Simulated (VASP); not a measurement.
The system is PdPt.

```xyz
2
Lattice="1.3834 0.7987 4.5604 -1.3834 0.7987 4.5604 0.0000 -1.5974 4.5604" Properties=species:S:1:pos:R:3 pbc="T T T"
Pt    0.0000    0.0000    6.8406
Pd    0.0000    0.0000    0.0000
```

The cell comes from a database or a generator and needn't be the stable form of this composition.

| Property | Result |
| --- | --- |
| Program | VASP 6.6.1 |
| Task | relaxation of cell and atoms |
| Functional | PBEsol |
| Potentials or basis | VASP PAW PBE potentials, release 64 (Pt, Pd) |
| Cutoff | 600 eV |
| k mesh | 11 × 11 × 11 |
| Occupations | fermi-dirac, width 0.05 eV |
| Spin | no spin polarisation |

At the start: pressure -6.2 GPa; volume 15.12 Å³/atom.

How do energy, volume and symmetry change on relaxing?

Over 6 steps the energy falls by 8.4 meV/atom and the volume is 14.72 Å³/atom (-2.6 %); space group R-3m (No. 166, to 0.05 Å).

Step by step:
| step | energy change (eV) | largest force (eV/Å) | pressure (GPa) | volume (Å³) |
| --- | --- | --- | --- | --- |
| 1 | 0.0000 | 0.0000 | -6.15 | 30.23 |
| 2 | 0.0678 | 0.0000 | 17.18 | 27.76 |
| 3 | -0.0160 | 0.0000 | -0.05 | 29.45 |
| 4 | -0.0160 | 0.0000 | 0.08 | 29.43 |
| 5 | -0.0167 | 0.0000 | 0.06 | 29.43 |
| 6 | -0.0167 | 0.0000 | 0.04 | 29.43 |

Final structure:
```
CELL_PARAMETERS angstrom
1.37570 0.79426 4.48964
-1.37570 0.79426 4.48964
0.00000 -1.58852 4.48964
ATOMIC_POSITIONS crystal
Pt 0.50000 0.50000 0.50000
Pd 0.00000 0.00000 0.00000
```

Caveat: the PAW data sets were made with another functional, which shifts forces and pressure a little.

The PBEsol cell relaxation behind this (2 atoms in its input) needed 12 min (wall time) on one MPI rank of AMD EPYC 7R43 (Zen 3). Command: `mpirun -np 1 vasp_std > vasp.out`. The host was shared with other jobs.
